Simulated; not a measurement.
NaLuO₂ (R-3m) from a database of computed structures, relaxed with r2SCAN, was run under altered settings. All numbers are computed, without spin polarisation but where a row says otherwise.

```xyz
4
Lattice="1.6586 0.9576 5.4798 -1.6586 0.9576 5.4798 0.0000 -1.9151 5.4798" Properties=species:S:1:pos:R:3 pbc="T T T"
Na    0.0000    0.0000    0.0000
Lu    0.0000    0.0000    8.2197
O     0.0000    0.0000    3.8970
O     0.0000    0.0000   12.5424
```

The base run's other keys:
```yaml
kpoints:
  mp_grid: { grid: [6, 6, 6] }
hamiltonian:
  xc: pbe
scf:
  occupations: { method: fixed }
  n_extra_bands: 5
```

It takes 7 iterations with 1033 plane waves at 420 eV and 32 k points, and leaves a mean stress of +3.76 GPa. The gap over this mesh is 3.769 eV. It ran on 4 threads of Intel(R) Xeon(R) Processor @ 2.50GHz (Skylake/Cascade Lake) (shared host).

Outcomes, with energy and stress as changes against the base:
```tsv
setting	outcome	ΔF (meV/atom)	Δ mean stress (GPa)	gap on the mesh (eV)	iterations	wall time
scf.occupations: methfessel_paxton 0.2	converged	0.0	0.00	3.769	7	2.8 s
scf.occupations: gaussian 0.2	converged	0.0	0.00	3.769	7	2.8 s
kpoints.mp_grid.grid: [2, 2, 2]	converged	+76	+0.73	3.706	8	1.6 s
scf.mixing.beta: 0.05	converged	0.0	0.00	3.769	11	3.2 s
accuracy: high	converged	0.0	0.00	3.769	11	3.4 s
basis.ecutwfc: 250	converged, warned	+1206	-1.64	3.832	9	2 s
scf.occupations: methfessel_paxton 0.05	converged	0.0	0.00	3.769	7	2.8 s
scf.n_extra_bands: 0	converged	0.0	0.00	3.769	7	2.5 s
scf.n_extra_bands: 1	converged	0.0	0.00	3.769	7	2.6 s
scf.occupations: fermi_dirac 0.2	converged	0.0	0.00	3.769	7	2.4 s
basis.ecutrho_ratio: 8	converged	0.0	0.00	3.769	7	3.1 s
scf.convergence.dr2_threshold: 1.0	converged, warned	0.0	0.0	3.769	6	3.2 s
```
A dash marks a value that wasn't obtained or can't be compared. Stress is positive in compression. The base took 2.6 s.

- kpoints.mp_grid.grid: [2, 2, 2]. The free energy moves by +76 meV an atom, the mean stress by +0.73 GPa and the gap on the mesh by -0.063 eV (to 3.706). The mesh is too coarse.
- basis.ecutwfc: 250. 489 plane waves in place of 1033. The free energy moves by +1206 meV an atom, the mean stress by -1.64 GPa and the gap on the mesh by +0.063 eV (to 3.832). The basis is too small: these are errors of the cutoff. Warned: cutoff below recommended.
- scf.convergence.dr2_threshold: 1.0. It converges in 6 iterations against the base's 7. Even so loose a threshold leaves the results unchanged here, which can't be counted on. Warned: force scf threshold loose, stress scf threshold loose.

Within 1 meV an atom, 0.1 GPa and 0.005 eV of the base stay: scf.occupations: methfessel_paxton 0.2; scf.occupations: gaussian 0.2; scf.mixing.beta: 0.05; accuracy: high; scf.occupations: methfessel_paxton 0.05; scf.n_extra_bands: 0; scf.n_extra_bands: 1; scf.occupations: fermi_dirac 0.2; basis.ecutrho_ratio: 8; scf.convergence.dr2_threshold: 1.0.

Spin-orbit coupling is left out.
